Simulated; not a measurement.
Mn3SnN:

```
Sn Mn N
1.0
     4.06000    0.00000    0.00000
     0.00000    4.06000    0.00000
     0.00000    0.00000    4.06000
Sn Mn N
1 3 1
Direct
  0.00000 0.00000 0.00000
  0.50000 0.50000 0.00000
  0.50000 0.00000 0.50000
  0.00000 0.50000 0.50000
  0.50000 0.50000 0.50000
```

Base run:

```yaml
Program: an electronic-structure code
Functional: PBE
Potentials_or_basis: built-in PAW
Cutoff: "420 eV (not typed: the program's choice for these potentials)"
k_mesh: 6 × 6 × 6
Occupations: fermi-dirac, width 0.05 eV
Spin: collinear spin, ferromagnetic start
Starting_moments: "[0.0, 1.0, 1.0, 1.0, 0.0] μB"
Fixed_moment: 3 μB
```

Its results: pressure -23.2 GPa; site moments Sn -0.12; Mn +1.00; N -0.11 μB.

Q: The run is repeated on the same cell with these changes: fixed moment from 3 μB to 15 μB; moments at the start from [0.0, 1.0, 1.0, 1.0, 0.0] to [0.0, 5.0, 5.0, 5.0, 0.0]. What comes out?

A: Pressure 40.3 GPa; site moments Sn +0.38; Mn +3.74; N +0.41 μB.

Caveats: the total moment is fixed, so each spin has its own Fermi level; only a ferromagnetic start was run, and an antiferromagnetic order may lie lower in energy; the thresholds are loose for stress; the pressure on the cell as given is tens of GPa (some runs).

Of two timed runs behind this (PBE single point; inputs of 5 atoms), the shorter took 5.9 s of wall time and the longer 6.2 s, on 2 threads of Arm Neoverse V1. Launch command: `dft run input.yaml --threads 2 --pin off --max-ram 5632MiB --backend cpu --events-out ev --progress --plain --runs-dir out`. The hosts were shared, so the times are rough. The program was a development build.
